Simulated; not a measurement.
# Stress against strain in Se

```
CELL_PARAMETERS angstrom
5.68100 3.27993 1.47633
-5.68100 3.27993 1.47633
0.00000 -6.55985 1.47633
ATOMIC_POSITIONS crystal
Se 0.28066 0.16251 0.91818
Se 0.91818 0.28066 0.16251
Se 0.16251 0.91818 0.28066
Se 0.71934 0.83749 0.08182
Se 0.08182 0.71934 0.83749
Se 0.83749 0.08182 0.71934
```

Atoms are numbered in the order listed.

The cell is COD entry 9013138, as deposited and not checked against the literature; nothing was relaxed.

Method: DFT, PBEsol, all-electron LAPW, scalar-relativistic.

Numerical set-up: a Γ-centred 6×6×6 k mesh, Fermi–Dirac smearing of 0.01 eV, basis error target 1 meV/atom, no spin polarisation.

The strain is applied along the Cartesian axes of the cell as listed (the other components stay zero). Fractional coordinates are held (clamped ions).

σ is the change of stress from the unstrained cell, whose pressure is 0.10 GPa (positive in compression); in σ tension is positive, so slopes are stress–strain coefficients at that pressure.

Only quantities that a quadratic follows smoothly over the whole series are listed; rougher ones are left out.

```tsv
εxx = εyy	σzz (GPa)	σxx (GPa)
-0.0300	-2.48	-5.63
-0.0100	-0.72	-1.69
0.0000	0.00	0.00
0.0100	0.63	1.53
0.0200	1.19	2.90
0.0300	1.67	4.14
```

Fit the series and read off the stiffness at zero strain.

Least-squares fits y = p0 + p1 x + p2 x² to the rows give σzz (GPa): p1 = 68.9, p2 = -450; σxx (GPa): p1 = 162, p2 = -830. So C13 + C23 = 69 GPa and C11 + C12 = 162 GPa, for these axes.

One run, at εxx = εyy = -0.0200, is withheld. Predict its row.

The fits give -1.56, -3.58; the run gave -1.54, -3.56.

Cost: 7 timed runs behind this (inputs of 6 atoms) took 30 s to 3.3 min of wall time each (median 1.8 min), on 2 threads of various AMD EPYC and Arm Neoverse processors. Launch command: `dft run input.yaml --threads 2 --pin off --max-ram 8192MiB --backend cpu --events-out ev --progress --plain --runs-dir out`. The hosts were shared, and the program was a development build.
